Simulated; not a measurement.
The system is V.

```xyz
1
Lattice="-1.5144 1.5144 1.5144 1.5144 -1.5144 1.5144 1.5144 1.5144 -1.5144" Properties=species:S:1:pos:R:3 pbc="T T T"
V     0.0000    0.0000    0.0000
```

Base run:

- Program: an electronic-structure code
- Functional: PBEsol
- Potentials or basis: built-in PAW
- Cutoff: 420 eV (not typed: the program's choice for these potentials)
- k mesh: 10 × 10 × 10
- Occupations: fermi-dirac, width 0.05 eV
- Spin: collinear spin, ferromagnetic start
- Starting moments: [2.5] μB
- Fixed moment: 2.5 μB

Its results: pressure 19.1 GPa; site moments V +2.02 μB.

Question: After a change of settings the same cell gave: pressure 58.5 GPa; site moments V +3.12 μB. Which change was it?
A. fixed moment from 2.5 μB to 4 μB; moments at the start from [2.5] to [4.0]
B. fixed moment from 2.5 μB to 1 μB; moments at the start from [2.5] to [1.0]
C. fixed moment from 2.5 μB to 0.5 μB; moments at the start from [2.5] to [0.5]
D. fixed moment from 2.5 μB to 2 μB; moments at the start from [2.5] to [2.0]

Answer: A.

Caveats: the total moment is fixed, so each spin has its own Fermi level; the PAW data sets come from PBE, with cores solved anew for the run's functional, which leaves a small shift of forces and pressure; the thresholds are loose for stress; the pressure on the cell as given is tens of GPa (some runs).

Timing: 7 timed runs behind this (PBEsol single point) took 0.36 to 0.52 s of wall time each (median 0.39 s), on 2 threads of AMD EPYC 9R45 (Zen 5). Launch command: `dft run input.yaml --threads 2 --pin off --max-ram 5632MiB --backend cpu --events-out ev --progress --plain --runs-dir out`. The hosts were shared, so the times are rough. The program was a development build.
